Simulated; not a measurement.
# Ni: non-collinear starts

Aim: see whether Ni prefers collinear or canted moments in this cell. 10 non-collinear runs start from different directions. System: Ni, the measured crystal structure (space group Fm-3m, four primitive cells); the cell holds 4 atoms. Source: COD entry 2102293.

Method: DFT PBEsol, PAW, plane waves, scalar-relativistic.

## 1. The structure to begin with

Symmetry: Fm-3m, No. 225, cubic system. Conventional cell: a = 3.544 Å, b = 3.544 Å, c = 3.544 Å, α = 90.00°, β = 90.00°, γ = 90.00°. Ni (site symmetry m-3m) is surrounded by 12 Ni at 2.51 Å.

Structure file:

```
CELL_PARAMETERS angstrom
3.54420 0.00000 0.00000
0.00000 3.54420 0.00000
0.00000 0.00000 3.54420
ATOMIC_POSITIONS crystal
Ni 0.00000 0.00000 0.00000
Ni 0.00000 0.50000 0.50000
Ni 0.50000 0.00000 0.50000
Ni 0.50000 0.50000 0.00000
```

Atoms are counted from 1 in the order of input.yaml (Ni4 and so on).

Spins are non-collinear (multicollinear form of the functional); moments are vectors (x, y, z) in μB. Without spin-orbit coupling a common rotation of all moments costs nothing, so only their relative directions matter.

The starts, in order: parallel moments along z; opposed moments ++-- along z; four moments along the body diagonals; moments in random directions; moments ++-- canted by 20 degrees; moments in random directions; opposed moments +-+- along z; opposed moments ++-+ along z; parallel moments fanned out by 15 degrees; moments in random directions, preconditioner LDOS.

## 2. Parallel moments along z

File input.yaml:

```yaml
crystal:
  lattice:
    - [3.5442, 0.0, 0.0]
    - [0.0, 3.5442, 0.0]
    - [0.0, 0.0, 3.5442]
  atoms:
    - { symbol: Ni, position: [0.0, 0.0, 0.0], spin: 2.0, spin_axis: [0.0, 0.0, 2.0] }
    - { symbol: Ni, position: [0.0, 0.5, 0.5], spin: 2.0, spin_axis: [0.0, 0.0, 2.0] }
    - { symbol: Ni, position: [0.5, 0.0, 0.5], spin: 2.0, spin_axis: [0.0, 0.0, 2.0] }
    - { symbol: Ni, position: [0.5, 0.5, 0.0], spin: 2.0, spin_axis: [0.0, 0.0, 2.0] }
hamiltonian:
  xc: pbesol
  pseudopotentials: { kind: paw }
  noncollinear_xc: multicollinear
basis:
  ecutwfc: 420
kpoints:
  mp_grid: { grid: [5, 5, 5] }
scf:
  occupations: { method: fermi_dirac, width: 0.1 }
  lower_state_search: "off"
  max_iter: 150
output:
  forces: true
  stress: true
  write_density: true
  write_potential: true
  elf: true
  volumetric_format: npy
magnetization:
  noncollinear: true
```

The run is started by

```sh
$ dft run input.yaml --threads 4 --pin off --max-ram 9216MiB --backend cpu --events-out ev --progress --plain --runs-dir out
```

What it wrote, cut to the lines that bear on the results:

```text
[...]
Pseudopotentials: kind: paw
Pseudopotential: Ni, paw, valence charge 18, recommended cutoff 420 eV (normal), Ni.paw
Functional definition: PBEsol
[...]
Crystal: 4 atoms, lattice volume = 44.520 Å³
Basis set: ecut = 420 eV, 895 PW (Γ), exchange–correlation on 48×48×48 points (8 copies of the dense FFT grid, shifted against one another)
Bands: 88, of which v1, the nominal top of the filled ones, is band 72 counted from 1 (71 counted from 0)
Symmetry: 192 space group operations + 192 with time reversal
Moments: of one size on atoms that these operations exchange, one fixing the others by the rotation that the starting moments gave each, and all in one plane where the starting moments lie in one or along one axis (crystal.symmetry.detect: false holds none)
k-points: 10 of 125
[...]
Starting moments: Σ|m| = 8 μB on 4 of 4 sites
[...]
SCF iter   1: F=—  HF=-23218.614396 eV  |F-HF|=—  |Δ(HF+E_count)|=         —  Δρ=2.23e-1  dr2=4.44e-2  dr2_m=5.07e0  ethr=6.09e-5  |M|=3.92e0 ∫|m|=4.14e0 μB  |m|>n=0.0e0 m-floor=0.0e0 τ_xc=0.0e0  β_m=0.30  ⟨swp⟩=2.0  Hψ=4231  notcnv=0
[...]
spin=Noncollinear: Kerker preconditioning applied to the charge; magnetization (m_x, m_y, m_z) channels mix plain (no charge-response kernel on spin).
[...]
spin-set hold released at iteration 8 (site moments contracting): the magnetisation degrees of freedom join the quasi-Newton model from the next iteration; the mixer history was flushed
[...]
SCF converged after 15 iterations
Stability not checked: this state was not tested for a lower state beside it, because this non-collinear magnet's GGA is evaluated by the locally collinear projection, under which the energy is not smooth in the magnetisation (locally_collinear_gga; see scf.lower_state_search)
Magnetization: |M| = 2.7585 μB,  M = (+0.0000, +0.0000, +2.7585) μB
Absolute magnetization: 3.0969 μB (∫|m|, with the PAW one-centre terms)
Moment direction: held on its axis by an average over the rotations of spin about it
  site 0: m = (+0.0000, +0.0000, +0.7258) μB, |m| = 0.7258 μB  (R = 1.03 Å)
  site 1: m = (+0.0000, +0.0000, +0.7258) μB, |m| = 0.7258 μB  (R = 1.03 Å)
  site 2: m = (+0.0000, +0.0000, +0.7258) μB, |m| = 0.7258 μB  (R = 1.03 Å)
  site 3: m = (+0.0000, +0.0000, +0.7258) μB, |m| = 0.7258 μB  (R = 1.03 Å)
Free energy (F): -23219.892469 eV
[...]
E sigma→0 (E₀):  -23219.789365 eV
Entropy (-TS):   -0.206207 eV (-51.552 meV/atom)
Fermi energy:    17.509631 eV
[...]
--- Forces (eV/Å), atoms counted from 1 ---
  atom   1  Ni    -0.00000000     0.00000000    -0.00000000
  atom   2  Ni    -0.00000000     0.00000000    -0.00000000
  atom   3  Ni    -0.00000000     0.00000000     0.00000000
  atom   4  Ni    -0.00000000     0.00000000    -0.00000000
[...]
--- Stress (GPa, compression-positive) ---
      -12.792899       0.000000       0.000000
       -0.000000     -12.792899      -0.000000
        0.000000      -0.000000     -12.792899
  P = ⅓ Tr σ = -12.7929 GPa (-127.929 kbar)
--- Band table (eV; the first three rows and the last of 10) ---
[...]
```

Wall time 5.3 s (4 threads of Arm Neoverse V2, shared host); peak memory 0.44 GiB.

End: Ni1 (0.00, 0.00, 0.73), Ni2 (0.00, 0.00, 0.73), Ni3 (0.00, 0.00, 0.73), Ni4 (0.00, 0.00, 0.73) μB (all parallel), no gap.

Density in a lattice plane of the grid's cell (edges 3.54 and 3.54 Å, at 0.000 of the third edge), which holds Ni. It is the smooth density of the valence electrons, not physical close to the nuclei.

Ten even steps from ' ' (0.17 e/Å³) to '@' (60.50 e/Å³):
```
##++--..                                  ..--++
--::..                                      ..::
....                                          ..
                                                
                                                
                                                
                      ......                    
                    ..::--::..                  
                  ..--++##++--..                
                  ::==##@@##==::                
                  ..--++##++--..                
                    ..::--::..                  
                      ......                    
                                                
                                                
                                                
....                                          ..
--::..                                      ..::
##++--..                                  ..--++
@@##==::                                  ::==##
```
Columns run along the first of these edges and rows up along the second, over one cell in 24 and 20 even steps from the bottom left corner. Atoms in the plane (fractional): Ni at (0.00, 0.00), Ni at (0.50, 0.50).

## 3. Opposed moments ++-- along z

input.yaml, as its differences from that of step 2:

```diff
@@ -8,4 +8,4 @@
     - { symbol: Ni, position: [0.0, 0.5, 0.5], spin: 2.0, spin_axis: [0.0, 0.0, 2.0] }
-    - { symbol: Ni, position: [0.5, 0.0, 0.5], spin: 2.0, spin_axis: [0.0, 0.0, 2.0] }
-    - { symbol: Ni, position: [0.5, 0.5, 0.0], spin: 2.0, spin_axis: [0.0, 0.0, 2.0] }
+    - { symbol: Ni, position: [0.5, 0.0, 0.5], spin: 2.0, spin_axis: [0.0, 0.0, -2.0] }
+    - { symbol: Ni, position: [0.5, 0.5, 0.0], spin: 2.0, spin_axis: [0.0, 0.0, -2.0] }
 hamiltonian:
@@ -25,6 +25,2 @@
   stress: true
-  write_density: true
-  write_potential: true
-  elf: true
-  volumetric_format: npy
 magnetization:
```

The run is started by

```sh
$ dft run input.yaml --threads 4 --pin off --max-ram 9216MiB --backend cpu --events-out ev --progress --plain --runs-dir out
```

What it wrote, cut to the lines that bear on the results:

```text
[... 9 lines as in an earlier run ...]
Symmetry: 64 space group operations + 64 with time reversal
[... 1 line as in an earlier run ...]
k-points: 18 of 125
[... 5 lines as in an earlier run ...]
Starting moments: Σ|m| = 8 μB on 4 of 4 sites
Starting magnetic order: antiferromagnet; a translation exchanges its spin sublattices: spin-degenerate at every k-point
[... 2 lines as in an earlier run ...]
[...]
SCF iter   1: F=—  HF=-23218.034655 eV  |F-HF|=—  |Δ(HF+E_count)|=         —  Δρ=2.76e-1  dr2=2.74e-2  dr2_m=7.78e0  ethr=3.83e-5  |M|=2.00e-17 ∫|m|=3.46e0 μB  |m|>n=0.0e0 m-floor=3.4e-3 τ_xc=0.0e0  β_m=0.30  ⟨swp⟩=2.3  Hψ=7756  notcnv=0
[...]
[... 1 line as in an earlier run ...]
[...]
spin-set hold released at iteration 9 (site moments contracting): the magnetisation degrees of freedom join the quasi-Newton model from the next iteration; the mixer history was flushed
[...]
WARN: the starting moments were not kept: the SCF closed with an absolute magnetisation of 1.0e-6 μB, where they sum to 8 μB in size (4 sites). That is at most 0.1 of that sum. Measured as dr2_m measures the in/out step, that magnetisation stands 5.6e-13 eV from none, at or under the [...]
[... 1 line as in an earlier run ...]
Magnetization: |M| = 0.0000 μB,  M = (+0.0000, +0.0000, +0.0000) μB
Absolute magnetization: 0.0000 μB (∫|m|, with the PAW one-centre terms)
Moment direction: held on its axis by an average over the rotations of spin about it
  site 0: m = (+0.0000, +0.0000, -0.0000) μB, |m| = 0.0000 μB  (R = 1.03 Å)
  site 1: m = (+0.0000, +0.0000, -0.0000) μB, |m| = 0.0000 μB  (R = 1.03 Å)
  site 2: m = (+0.0000, +0.0000, +0.0000) μB, |m| = 0.0000 μB  (R = 1.03 Å)
  site 3: m = (+0.0000, +0.0000, +0.0000) μB, |m| = 0.0000 μB  (R = 1.03 Å)
Free energy (F): -23219.736011 eV
[...]
E sigma→0 (E₀):  -23219.561016 eV
Entropy (-TS):   -0.349990 eV (-87.497 meV/atom)
Fermi energy:    17.350471 eV
[...]
--- Forces (eV/Å), atoms counted from 1 ---
  atom   1  Ni     0.00000000    -0.00000000     0.00000000
  atom   2  Ni    -0.00000000    -0.00000000     0.00000000
  atom   3  Ni    -0.00000000     0.00000000     0.00000000
  atom   4  Ni    -0.00000000     0.00000000    -0.00000000
[...]
--- Stress (GPa, compression-positive) ---
      -14.023425       0.000000       0.000000
       -0.000000     -14.023428       0.000000
       -0.000000       0.000000     -14.023428
  P = ⅓ Tr σ = -14.0234 GPa (-140.234 kbar)
```

Run time: 9.7 s. Hardware: 4 threads of Arm Neoverse V2, shared host; peak memory 0.5 GiB.

End: no moments. That is 39.1 meV/atom above the lowest so far (step 2).

## 4. Four moments along the body diagonals

File input.yaml:

```yaml
crystal:
  lattice:
    - [3.5442, 0.0, 0.0]
    - [0.0, 3.5442, 0.0]
    - [0.0, 0.0, 3.5442]
  atoms:
    - { symbol: Ni, position: [0.0, 0.0, 0.0], spin: 2.001, spin_axis: [1.155, 1.155, 1.155] }
    - { symbol: Ni, position: [0.0, 0.5, 0.5], spin: 2.001, spin_axis: [1.155, -1.155, -1.155] }
    - { symbol: Ni, position: [0.5, 0.0, 0.5], spin: 2.001, spin_axis: [-1.155, 1.155, -1.155] }
    - { symbol: Ni, position: [0.5, 0.5, 0.0], spin: 2.001, spin_axis: [-1.155, -1.155, 1.155] }
hamiltonian:
  xc: pbesol
  pseudopotentials: { kind: paw }
  noncollinear_xc: multicollinear
basis:
  ecutwfc: 420
kpoints:
  mp_grid: { grid: [5, 5, 5] }
scf:
  occupations: { method: fermi_dirac, width: 0.1 }
  lower_state_search: "off"
  max_iter: 150
output:
  forces: true
  stress: true
  write_density: true
  write_potential: true
  elf: true
  volumetric_format: npy
magnetization:
  noncollinear: true
```

The run is started by

```sh
$ dft run input.yaml --threads 4 --pin off --max-ram 9216MiB --backend cpu --events-out ev --progress --plain --runs-dir out
```

What it wrote, cut to the lines that bear on the results:

```text
[... 9 lines as in an earlier run ...]
Symmetry: 96 space group operations + 96 with time reversal
[... 1 line as in an earlier run ...]
k-points: 10 of 125 (time reversal used)
[... 5 lines as in an earlier run ...]
Starting moments: Σ|m| = 8.004 μB on 4 of 4 sites
Starting magnetic order: non-collinear, noncoplanar; spin-degenerate at every k-point
[... 2 lines as in an earlier run ...]
[...]
SCF iter   1: F=—  HF=-23218.085686 eV  |F-HF|=—  |Δ(HF+E_count)|=         —  Δρ=1.56e-1  dr2=1.85e-2  dr2_m=7.45e0  ethr=2.61e-5  |M|=2.80e-16 ∫|m|=3.55e0 μB  |m|>n=0.0e0 m-floor=0.0e0 τ_xc=1.1e-2 mc-row=0.0e0  β_m=0.30  ⟨swp⟩=2.3  Hψ=4334  notcnv=0
[...]
[... 1 line as in an earlier run ...]
[...]
spin-set hold released at iteration 11 (site moments contracting): the magnetisation degrees of freedom join the quasi-Newton model from the next iteration; the mixer history was flushed
[...]
SCF iter  21: F=-23219.736011 eV  HF=-23219.736011 eV  |F-HF|=1.46e-11  |Δ(HF+E_count)|=  3.27e-11  Δρ=1.92e-7  dr2=2.75e-12  dr2_m=1.13e-11  ethr=1.37e-12  |M|=6.19e-22 ∫|m|=1.81e-5 μB  |m|>n=0.0e0 m-floor=0.0e0 τ_xc=7.2e-13 mc-row=0.0e0  ⟨swp⟩=4.3  Hψ=4322  notcnv=0
WARN: the starting moments were not kept: the SCF closed with an absolute magnetisation of 1.8e-5 μB, where they sum to 8.004 μB in size (4 sites). That is at most 0.1 of that sum. Measured as dr2_m measures the in/out step, that magnetisation stands 2.0e-10 eV from none, at or under the [...]
SCF converged after 21 iterations
Magnetization: |M| = 0.0000 μB,  M = (+0.0000, -0.0000, +0.0000) μB
Absolute magnetization: 0.0000 μB (∫|m|, with the PAW one-centre terms)
  site 0: m = (+0.0000, +0.0000, +0.0000) μB, |m| = 0.0000 μB  (R = 1.03 Å)
  site 1: m = (+0.0000, -0.0000, -0.0000) μB, |m| = 0.0000 μB  (R = 1.03 Å)
  site 2: m = (-0.0000, +0.0000, -0.0000) μB, |m| = 0.0000 μB  (R = 1.03 Å)
  site 3: m = (-0.0000, -0.0000, +0.0000) μB, |m| = 0.0000 μB  (R = 1.03 Å)
Free energy (F): -23219.736011 eV
[...]
E sigma→0 (E₀):  -23219.561016 eV
Entropy (-TS):   -0.349990 eV (-87.497 meV/atom)
Fermi energy:    17.350470 eV
[... 32 lines left out: energy terms, forces, stress, bands ...]
```

It took 11 s on 4 threads of Arm Neoverse V2, shared host; peak memory 0.46 GiB.

End: no moments. The energy is that of step 3 within 0.2 meV/atom.

## 5. Moments in random directions

File input.yaml:

```yaml
crystal:
  lattice:
    - [3.5442, 0.0, 0.0]
    - [0.0, 3.5442, 0.0]
    - [0.0, 0.0, 3.5442]
  atoms:
    - { symbol: Ni, position: [0.0, 0.0, 0.0], spin: 2.0, spin_axis: [-1.65, -1.063, -0.382] }
    - { symbol: Ni, position: [0.0, 0.5, 0.5], spin: 2.0, spin_axis: [-0.425, 0.696, 1.826] }
    - { symbol: Ni, position: [0.5, 0.0, 0.5], spin: 2.0, spin_axis: [0.463, -1.292, -1.455] }
    - { symbol: Ni, position: [0.5, 0.5, 0.0], spin: 2.0, spin_axis: [-1.799, 0.634, -0.601] }
hamiltonian:
  xc: pbesol
  pseudopotentials: { kind: paw }
  noncollinear_xc: multicollinear
basis:
  ecutwfc: 420
kpoints:
  mp_grid: { grid: [5, 5, 5] }
scf:
  occupations: { method: fermi_dirac, width: 0.1 }
  lower_state_search: "off"
  max_iter: 150
output:
  forces: true
  stress: true
  write_density: true
  write_potential: true
  elf: true
  volumetric_format: npy
magnetization:
  noncollinear: true
```

The run is started by

```sh
$ dft run input.yaml --threads 4 --pin off --max-ram 9216MiB --backend cpu --events-out ev --progress --plain --runs-dir out
```

What it wrote, cut to the lines that bear on the results:

```text
[... 9 lines as in an earlier run ...]
Symmetry: 8 space group operations
Moments: of one size on atoms that these operations exchange, one fixing the others by the rotation that the starting moments gave each (crystal.symmetry.detect: false holds none)
k-points: 27 of 125
[... 5 lines as in an earlier run ...]
Starting moments: Σ|m| = 8 μB on 4 of 4 sites
[... 2 lines as in an earlier run ...]
[...]
SCF iter   1: F=—  HF=-23218.254188 eV  |F-HF|=—  |Δ(HF+E_count)|=         —  Δρ=1.84e-1  dr2=4.34e-1  dr2_m=7.44e0  ethr=6.03e-4  |M|=2.24e0 ∫|m|=3.72e0 μB  |m|>n=0.0e0 m-floor=0.0e0 τ_xc=1.7e-2 mc-row=0.0e0  β_m=0.30  ⟨swp⟩=2.0  Hψ=9630  notcnv=0
[...]
[... 1 line as in an earlier run ...]
[...]
spin-set hold released at iteration 7 (site moments contracting): the magnetisation degrees of freedom join the quasi-Newton model from the next iteration; the mixer history was flushed
[...]
SCF iter  23: F=-23219.892469 eV  HF=-23219.892469 eV  |F-HF|=6.87e-8  |Δ(HF+E_count)|=   3.35e-9  Δρ=1.40e-5  dr2=7.08e-8  dr2_m=5.86e-9  ethr=1.39e-10  |M|=2.76e0 ∫|m|=3.09e0 μB  |m|>n=0.0e0 m-floor=0.0e0 τ_xc=9.9e-8 mc-row=0.0e0  ⟨swp⟩=11.7  Hψ=14382  notcnv=0
[...]
SCF converged after 23 iterations
Magnetization: |M| = 2.7585 μB,  M = (-2.5994, -0.8392, -0.3853) μB
Absolute magnetization: 3.0968 μB (∫|m|, with the PAW one-centre terms)
  site 0: m = (-0.6840, -0.2208, -0.1014) μB, |m| = 0.7259 μB  (R = 1.03 Å)
  site 1: m = (-0.6839, -0.2208, -0.1014) μB, |m| = 0.7258 μB  (R = 1.03 Å)
  site 2: m = (-0.6840, -0.2208, -0.1014) μB, |m| = 0.7259 μB  (R = 1.03 Å)
  site 3: m = (-0.6840, -0.2208, -0.1014) μB, |m| = 0.7258 μB  (R = 1.03 Å)
Free energy (F): -23219.892469 eV
[...]
E sigma→0 (E₀):  -23219.789364 eV
Entropy (-TS):   -0.206210 eV (-51.552 meV/atom)
Fermi energy:    17.509652 eV
[... 32 lines left out: energy terms, forces, stress, bands ...]
```

Wall time 17 s (4 threads of Arm Neoverse V2, shared host); peak memory 0.56 GiB.

Final moments: Ni1 (-0.68, -0.22, -0.10), Ni2 (-0.68, -0.22, -0.10), Ni3 (-0.68, -0.22, -0.10), Ni4 (-0.68, -0.22, -0.10) μB (all parallel), no gap. The energy is that of step 2 within 0.2 meV/atom.

## 6. Moments ++-- canted by 20 degrees

File input.yaml:

```yaml
crystal:
  lattice:
    - [3.5442, 0.0, 0.0]
    - [0.0, 3.5442, 0.0]
    - [0.0, 0.0, 3.5442]
  atoms:
    - { symbol: Ni, position: [0.0, 0.0, 0.0], spin: 2.0, spin_axis: [0.684, 0.0, 1.879] }
    - { symbol: Ni, position: [0.0, 0.5, 0.5], spin: 2.0, spin_axis: [0.684, 0.0, 1.879] }
    - { symbol: Ni, position: [0.5, 0.0, 0.5], spin: 2.0, spin_axis: [0.684, 0.0, -1.879] }
    - { symbol: Ni, position: [0.5, 0.5, 0.0], spin: 2.0, spin_axis: [0.684, 0.0, -1.879] }
hamiltonian:
  xc: pbesol
  pseudopotentials: { kind: paw }
  noncollinear_xc: multicollinear
basis:
  ecutwfc: 420
kpoints:
  mp_grid: { grid: [5, 5, 5] }
scf:
  occupations: { method: fermi_dirac, width: 0.1 }
  lower_state_search: "off"
  max_iter: 150
output:
  forces: true
  stress: true
  write_density: true
  write_potential: true
  elf: true
  volumetric_format: npy
magnetization:
  noncollinear: true
```

The run is started by

```sh
$ dft run input.yaml --threads 4 --pin off --max-ram 9216MiB --backend cpu --events-out ev --progress --plain --runs-dir out
```

What it wrote, cut to the lines that bear on the results:

```text
[... 17 lines as in an earlier run ...]
Starting moments: Σ|m| = 8 μB on 4 of 4 sites
[... 2 lines as in an earlier run ...]
[...]
SCF iter   1: F=—  HF=-23218.162418 eV  |F-HF|=—  |Δ(HF+E_count)|=         —  Δρ=2.72e-1  dr2=2.13e-2  dr2_m=7.68e0  ethr=2.97e-5  |M|=1.81e0 ∫|m|=3.66e0 μB  |m|>n=0.0e0 m-floor=0.0e0 τ_xc=1.4e-2 mc-row=0.0e0  β_m=0.30  ⟨swp⟩=2.1  Hψ=7850  notcnv=0
[...]
[... 1 line as in an earlier run ...]
[...]
spin-set hold released at iteration 8 (site moments contracting): the magnetisation degrees of freedom join the quasi-Newton model from the next iteration; the mixer history was flushed
[...]
SCF iter  17: F=-23219.892469 eV  HF=-23219.892469 eV  |F-HF|=2.32e-9  |Δ(HF+E_count)|=   9.04e-9  Δρ=5.35e-6  dr2=4.85e-9  dr2_m=3.00e-9  ethr=1.39e-10  |M|=2.76e0 ∫|m|=3.09e0 μB  |m|>n=0.0e0 m-floor=0.0e0 τ_xc=4.5e-8 mc-row=0.0e0  ⟨swp⟩=6.6  Hψ=8539  notcnv=0
[...]
SCF converged after 17 iterations
Magnetization: |M| = 2.7585 μB,  M = (+2.7585, -0.0000, +0.0000) μB
Absolute magnetization: 3.0969 μB (∫|m|, with the PAW one-centre terms)
  site 0: m = (+0.7258, +0.0000, -0.0000) μB, |m| = 0.7258 μB  (R = 1.03 Å)
  site 1: m = (+0.7258, +0.0000, -0.0000) μB, |m| = 0.7258 μB  (R = 1.03 Å)
  site 2: m = (+0.7258, -0.0000, +0.0000) μB, |m| = 0.7258 μB  (R = 1.03 Å)
  site 3: m = (+0.7258, -0.0000, +0.0000) μB, |m| = 0.7258 μB  (R = 1.03 Å)
Free energy (F): -23219.892469 eV
[...]
E sigma→0 (E₀):  -23219.789365 eV
Entropy (-TS):   -0.206208 eV (-51.552 meV/atom)
Fermi energy:    17.509635 eV
[... 32 lines left out: energy terms, forces, stress, bands ...]
```

Run time: 11 s. Hardware: 4 threads of Arm Neoverse V2, shared host; peak memory 0.49 GiB.

Final moments: Ni1 (0.73, 0.00, 0.00), Ni2 (0.73, 0.00, 0.00), Ni3 (0.73, 0.00, 0.00), Ni4 (0.73, 0.00, 0.00) μB (all parallel), no gap. The energy is that of step 2 within 0.2 meV/atom.

(Part 1 of 2 ends here.)
